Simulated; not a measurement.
The system is CaC2.

```
Ca C
1.0
     3.57890   -1.91529    0.00000
     3.57890    1.91529    0.00000
    -2.16425    0.00000    7.09293
Ca C
2 4
Direct
  0.20259 0.20259 0.24649
  0.79741 0.79741 0.75351
  0.54814 0.54814 0.94175
  0.45186 0.45186 0.05825
  0.92078 0.92078 0.43569
  0.07922 0.07922 0.56431
```

The cell comes from a database or a generator and needn't be the stable form of this composition.

- Program: an electronic-structure code
- Task: single point
- Functional: PBE
- Potentials or basis: built-in PAW
- Cutoff: 420 eV (not typed: the program's choice for these potentials)
- k mesh: 8 × 8 × 4
- Occupations: fermi-dirac, width 0.05 eV
- Spin: no spin polarisation

On this cell: pressure 1.0 GPa; largest force 0.483 eV/Å; band gap on the k mesh 2.27 eV, indirect (least direct gap 2.76 eV).

The same run follows on a disturbed copy (atoms moved at random, drawn with an rms of 0.05 Å):

```
Ca C
1.0
     3.57890   -1.91529    0.00000
     3.57890    1.91529    0.00000
    -2.16425    0.00000    7.09293
Ca C
2 4
Direct
  0.19102 0.22067 0.24595
  0.78621 0.80250 0.75979
  0.53346 0.55779 0.93067
  0.44588 0.45210 0.05688
  0.92159 0.91862 0.43999
  0.08300 0.08532 0.56409
```

Task: What does the disturbed cell give?

Result: The energy moves by +26.7 meV/atom; pressure -1.9 GPa; largest force 4.120 eV/Å; band gap on the k mesh 2.00 eV, indirect (least direct gap 2.50 eV).

Forces in eV/Å, atoms in the order of the input:
```
Ca  -0.115 -0.166  0.281
Ca   0.255 -0.033 -0.558
C   -2.866 -0.149  2.956
C    2.784  0.161 -2.543
C    0.413  0.118  0.110
C   -0.470  0.069 -0.247
```

Stress tensor (GPa, compression positive):
```
-3.01 -0.01  3.14
-0.01  0.75  0.10
 3.14  0.10 -3.40
```

A k mesh can miss the band edges.

Cost: of two timed runs behind this (PBE single point; inputs of 6 atoms), the shorter needed 3.9 s of wall time and the longer 11 s, on 2 threads of Arm Neoverse V2. Launch command: `dft run input.yaml --threads 2 --pin off --max-ram 5120MiB --backend cpu --events-out ev --progress --plain --runs-dir out`. The hosts were shared with other jobs. The program was a development build.
